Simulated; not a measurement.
Structure relaxation of AgO

The calculation used DFT PBE, scalar-relativistic, plane waves, PAW. Cutoff 420 eV, Γ-centred k mesh, Gaussian smearing, no spin polarisation in the final step.

The start is a database structure of AgO, space group F-43m (No. 216).

```
CELL_PARAMETERS angstrom
0.00000 2.40800 2.40800
2.40800 0.00000 2.40800
2.40800 2.40800 0.00000
ATOMIC_POSITIONS crystal
Ag 0.00000 0.00000 0.00000
O 0.75000 0.75000 0.75000
```

Steps on the 6×6×6 mesh (2 atoms). 5 of 7 steps are shown, and the free energy counts from the last. Trial steps that were taken back and renewals of the plane-wave basis can be among the rows.

```tsv
step	ΔF (meV/atom)	V (Å³/atom)	P (GPa)
1	102.8	13.96	17.89
2	15.0	15.42	3.53
3	10.9	15.83	0.64
5	0.4	15.92	0.95
7	0.0	16.06	0.12
```

A final relaxation ran on a 18×18×18 mesh. The relaxed crystal, F-43m (No. 216):

Space group F-43m (No. 216). a = 5.046 Å, b = 5.046 Å, c = 5.046 Å, α = 90.00°, β = 90.00°, γ = 90.00°
| atom | site | symmetry | x | y | z |
| --- | --- | --- | --- | --- | --- |
| Ag | 4a | -43m | 0.0000 | 0.0000 | 0.0000 |
| O | 4c | -43m | 0.2500 | 0.2500 | 0.2500 |

```yaml
Volume_per_atom: 16.06 Å³
Density: 6.40 g/cm³
Energy_over_the_elements: 0.22 eV/atom
Gap_on_the_18×18×18_mesh: 0 eV (a metal)
```

The zero of energy is the elements' standard structures at the same level (O₂ as a molecule); no fitted shifts are applied.

The final run used a 18×18×18 mesh on its 2-atom cell and 0.10 eV smearing. The k mesh leaves about 4 meV/atom of noise in metals.

Symmetry constrained the relaxation, so the result can be a saddle point.

Cost: 3 runs of about 0.25 core-minutes in all, on Intel Xeon 6975P-C (Granite Rapids) (shared hosts).